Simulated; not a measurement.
## LaAl2Ge2

**What was measured.** A cell as deposited of trigonal LaAl2Ge2 (space group P-3m1), temperature not stated, from the Crystallography Open Database (2002), has a, c = 4.297, 7.013 Å and 22.43 Å³/atom.

Method: r²SCAN, scalar-relativistic; no spin polarisation; PAW, 500 eV, Γ-centred 8×8×4 mesh, 0.05 eV Gaussian smearing; PAW files: the program's generated set soft_2.

```cif
data_structure
_symmetry_space_group_name_H-M 'P-3m1'
_symmetry_Int_Tables_number 164
_cell_length_a 4.2769
_cell_length_b 4.2769
_cell_length_c 7.0859
_cell_angle_alpha 90.000
_cell_angle_beta 90.000
_cell_angle_gamma 120.000
_cell_volume 112.25
loop_
_atom_site_label
_atom_site_type_symbol
_atom_site_symmetry_multiplicity
_atom_site_Wyckoff_symbol
_atom_site_fract_x
_atom_site_fract_y
_atom_site_fract_z
_atom_site_occupancy
La1 La 1 a 0.00000 0.00000 0.00000 1
Al1 Al 2 d 0.33333 0.66667 0.63516 1
Ge1 Ge 2 d 0.33333 0.66667 0.27274 1
```

The chain of runs began from a cell as deposited in COD, expanded in volume.

The cell above was scaled in volume, and shape and atoms were relaxed at each volume within its symmetry. Energies are counted from the cell above.

```json
{"V (Å³/atom)": "21.55", "ΔE (meV/atom)": "9.2", "P (GPa)": "3.4"}
{"V (Å³/atom)": "22.00", "ΔE (meV/atom)": "2.2", "P (GPa)": "1.6"}
{"V (Å³/atom)": "22.45", "ΔE (meV/atom)": "0.0", "P (GPa)": "0.0"}
{"V (Å³/atom)": "22.90", "ΔE (meV/atom)": "2.0", "P (GPa)": "-1.4"}
{"V (Å³/atom)": "23.35", "ΔE (meV/atom)": "7.8", "P (GPa)": "-2.6"}
{"V (Å³/atom)": "24.02", "ΔE (meV/atom)": "22.4", "P (GPa)": "-4.3"}
```

Task: What do the points give for the equilibrium volume, the bulk modulus and its pressure derivative (third-order Birch–Murnaghan)?

Result: V0 = 22.45 Å³/atom, B0 = 75 GPa, B0′ isn't fixed: the energies give 5.3, and a fit of the pressures differs by over 0.35.

B0·V0 = 75.3 GPa × 22.45 Å³ = 10.55 eV/atom sets the scale: near the minimum ΔE ≈ ½ B0 V0 x², with x = V/V0 − 1, and a pressure of 0.8 GPa squeezes the volume by about 1 %. At the ends of the curve: x = −4.0 % predicts 8.4 meV/atom and the run gives 9.2; x = +7.0 % predicts 25.8 meV/atom and the run gives 22.4. Compression costs more and expansion less than the parabola says, since the crystal stiffens as it shrinks; B0′ measures that.

**Against experiment.** r²SCAN gives 4.277, 7.086 Å and 22.45 Å³/atom, +0.1 % in volume (+0.0 % in length) from the database's cell. The axes miss by −0.5 %, +1.0 %, so errors cancel in the volume. 

Scalar-relativistic only: spin–orbit splittings of the heavy atoms' levels are missing. The cell is a metal with an odd number of electrons, and spin polarisation wasn't tried.

Wall time of the runs with 5 atoms in the input, where recorded: r2SCAN fixed-volume relaxation (5 runs), 14 to 19 s each; r2SCAN single point, 35 s. They ran on 4 threads of Arm Neoverse V1. Launch command: `dft run input.yaml --threads 4 --pin off --max-ram 8192MiB --backend cpu --events-out ev --progress --plain --runs-dir out`. Each time covers all that its run computed. The hosts were shared, so the times are rough. The program was a development build.
